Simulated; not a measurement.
# TlBiS2: stiffness from a series of strains

```yaml
crystal:
  lattice:
    - [2.05205, 1.18475, 7.29067]
    - [-2.05205, 1.18475, 7.29067]
    - [0.00000, -2.36950, 7.29067]
  atoms:
    - { symbol: Tl, position: [0.50000, 0.50000, 0.50000] }
    - { symbol: Bi, position: [0.00000, 0.00000, 0.00000] }
    - { symbol: S, position: [0.26240, 0.26240, 0.26240] }
    - { symbol: S, position: [0.73760, 0.73760, 0.73760] }
```

Atoms are numbered in the order listed.

Structure: COD 2209681, as refined from experiment and not relaxed.

No spin–orbit coupling, which matters for the heavy atoms here.

These are results of an electronic-structure code, DFT, PBEsol, all-electron LAPW, scalar-relativistic, not measurements.

Sampling and basis: a Γ-centred 8×8×8 k mesh, Fermi–Dirac smearing of 0.03 eV, basis error target 1 meV/atom, no spin polarisation.

The strain is applied along the Cartesian axes of the cell as listed (γ is the engineering shear, twice εxy = εyz = εzx). Fractional coordinates are held (clamped ions).

σ is the change of stress from the unstrained cell, whose pressure is -0.59 GPa (positive in compression); in σ tension is positive, so slopes are stress–strain coefficients at that pressure.

Only quantities that a quadratic follows smoothly over the whole series are listed; rougher ones are left out.

| γ | σxy (GPa) | σyz (GPa) |
| --- | --- | --- |
| -0.0200 | -1.21 | -1.00 |
| -0.0100 | -0.59 | -0.49 |
| 0.0000 | 0.00 | 0.00 |
| 0.0200 | 1.10 | 0.91 |

Task: Fit the series and read off the stiffness at zero strain.

Result: Least-squares fits y = p0 + p1 x + p2 x² to the rows give σxy (GPa): p1 = 57.7, p2 = -140; σyz (GPa): p1 = 47.8, p2 = -110.

Task: One run, at γ = 0.0100, is withheld. Predict its row.

Result: The fits give 0.56, 0.47; the run gave 0.56, 0.47.

Timing: 5 timed runs behind this (inputs of 4 atoms) needed 2 to 5.9 min of wall time each (median 5.2 min), on one thread of Arm Neoverse V2 or Intel Xeon Platinum 8259CL (Skylake/Cascade Lake). Launch command: `dft run input.yaml --threads 1 --pin off --max-ram 4096MiB --backend cpu --events-out ev --progress --plain --runs-dir out`. The hosts were shared, so the times are rough. The program was a development build.
